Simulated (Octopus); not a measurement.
**RbH under changes of volume**

One of the cells (27.503 Å³/atom); the others are scaled copies at fixed shape and fractional positions:

```xyz
2
Lattice="0.0000 3.0185 3.0185 3.0185 0.0000 3.0185 3.0185 3.0185 0.0000" Properties=species:S:1:pos:R:3 pbc="T T T"
Rb    0.0000    0.0000    0.0000
H     3.0185    3.0185    3.0185
```

| Quantity | Value |
| --- | --- |
| Program | Octopus 16.4 |
| Functional | PBEsol |
| Potentials or basis | pseudodojo_pbesol (PseudoDojo 0.4, PBEsol) |
| Grid spacing | 0.142 Å |
| k mesh | 8 × 8 × 8 |
| Occupations | fermi-dirac, width 0.05 eV |
| Spin | no spin polarisation |

```tsv
volume (Å³/atom)	energy over the lowest point (meV/atom)	gap on the mesh (eV)
25.852	0.00	2.69
26.402	0.05	2.71
26.953	1.01	2.72
27.503	2.77	2.73
28.053	5.11	2.74
28.603	8.31	2.75
29.153	?	?
```

Problem. What does the run at 29.153 Å³/atom give?

Solution. Energy over the lowest point 11.67 meV/atom; gap on the mesh 2.76 eV.

Worked out: A Birch-Murnaghan fit of order 3 (a polynomial in V^(-2/3)) to the other rows has its minimum at 26.07 Å³/atom with B0 = V·E''(V) = 12.1 GPa (rough, since the energies scatter). It gives 12.05 meV/atom at 29.153 Å³/atom, against the run's 11.67. A straight line through the other rows of the gap, of slope 0.566 eV per unit of ln V (its deformation potential), extrapolates to 2.76 eV, against the run's 2.76.

Energies are extrapolated to zero smearing.

A mesh can miss the band edges. Spin-orbit coupling on Rb is left out.

Cost: 7 timed runs behind this (PBEsol equation of state; inputs of 2 atoms) took 5.9 to 7.7 min of wall time each (median 7 min), on one thread of AMD EPYC 7571. Launch command: `OMP_NUM_THREADS=1 octopus > out.log`. The hosts were shared with other jobs, which can slow a run.
